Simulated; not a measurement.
Structures of Te$_{3}$As$_{2}$: which is lowest?

Plane-wave DFT with scalar-relativistic PAW potentials, cutoff 420 eV, Γ-centred meshes chosen by cell and gap, Gaussian smearing with energies taken to zero width. Every cell was relaxed (cell and atoms) in a run of its own, within the symmetry of its start. Functional: PBE.

Relaxed structures (starts from databases or built by putting these elements on another compound's sites):
A. C2/m, 10 atoms in the computed cell, a = 15.003 Å, b = 4.070 Å, c = 10.146 Å, β = 95.8°; sites (symmetry × multiplicity) Te m × 4 + m × 4 + m × 4, As m × 4 + m × 4; start: database
B. Pn-3m, 10 atoms in the computed cell, a = 6.903 Å; sites (symmetry × multiplicity) Te -42.m × 6, As .-3m × 4; start: built
C. R-3m, 5 atoms in the computed cell, a = 4.093 Å, c = 30.450 Å; sites (symmetry × multiplicity) As 3m × 6, Te -3m × 3 + 3m × 6; start: built

Question: Rank them by energy. Could pressure change the order?

Answer:
```csv
structure,group,E − E(lowest) (meV/atom),V (Å³/atom),gap on mesh (eV)
A,C2/m,0.0,30.82,0.47
C,R-3m,10.2,29.45,0.38
B,Pn-3m,318,32.89,0.00
```

A is lowest, 10 meV/atom under C. C is denser by 1.37 Å³/atom, so pressure favours it: ΔE/ΔV, with ΔE in eV and 1 eV/Å³ = 160.2 GPa, gives about 1.2 GPa for equal enthalpy if both cells were rigid, a rough figure since the two compress differently. Without a dispersion term the weakly bound lowest cell is too large, so ΔV and this pressure are artefacts in part: a slight pressure closes the gap between layers first. Other structures may lie lower than all of these, and vibrations aren't counted.

Spin-orbit coupling is left out, which matters for the bands of heavy elements.

Run times: 3 timed runs behind this (PBE cell relaxation; inputs of 5 to 10 atoms) needed 45 s to 9.1 min of wall time each, on 1 to 4 threads of various Arm Neoverse and Intel Xeon processors. Launch command of the longest: `dft run input.yaml --threads 2 --pin off --max-ram 5120MiB --backend cpu --events-out ev --progress --plain --runs-dir out`. The hosts were shared with other jobs. The program was a development build.
